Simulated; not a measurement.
## How much does the functional matter for the cell of TlGaTe₂?

The starting cell is an entry of the Crystallography Open Database (1973):

```xyz
8
Lattice="-4.2145 4.2145 3.4325 4.2145 -4.2145 3.4325 4.2145 4.2145 -3.4325" Properties=species:S:1:pos:R:3 pbc="T T T"
Tl    0.0000    0.0000    1.7163
Tl    0.0000    0.0000    5.1487
Ga    0.0000    4.2145    1.7163
Ga    4.2145    0.0000    1.7163
Te    1.4329    5.6474    0.0000
Te    2.7816    1.4329    0.0000
Te    2.7816   -1.4329    3.4325
Te    1.4329    2.7816    3.4325
```

Atoms and cell were relaxed at zero pressure with plane-wave PAW DFT (one set of PAW datasets, made under PBE, for all functionals; 420 eV; 6×6×6 Γ-centred mesh, fermi-dirac occupations of width 0.020 eV; no spin polarisation, no spin-orbit coupling, no dispersion correction), keeping the symmetry (I4/mcm, No. 140).

What cells and energies do LDA, PBEsol, PBE give?

The relaxed conventional cells:

```tsv
functional	a (Å)	c (Å)	volume (Å³/atom)	formation energy (eV/atom)
LDA	8.238	6.686	28.36	-0.313
PBEsol	8.352	6.765	29.50	-0.330
PBE	8.646	6.930	32.38	-0.369
the entry	8.429	6.865	30.48	–
```

LDA gives the smallest volume and PBE the largest, 14.2 % more, the usual order, since LDA overbinds and PBE's gradient terms loosen the lattice. Against the entry's volume: LDA -7.0 %, PBEsol -3.2 %, PBE +6.2 %. No verdict is drawn from this: no functional comes within 3 %, so the entry may be off as well as the functionals. The formation energies span 0.06 eV an atom, lowest under PBE.

Caveats: each relaxation keeps the start's symmetry, so a distorted cell may lie lower; computed cells are at 0 K with fixed nuclei, while the entry holds thermal expansion, often some tenths of a per cent in volume and more in soft crystals; no spin-orbit coupling, which moves formation energies of heavy elements; formation energies are at zero smearing against the elements' usual phases under the same functional, gases as free molecules, uncorrected.

Cost: 4 timed runs behind this (inputs of 8 atoms) took 96 s to 1.8 min of wall time each, on 2 threads of Intel Xeon Platinum 8259CL (Skylake/Cascade Lake). Launch command: `dft run input.yaml --threads 2 --pin off --max-ram 5632MiB --backend cpu --events-out ev --progress --plain --runs-dir out`. The hosts were shared, so the times are rough. The program was a development build.
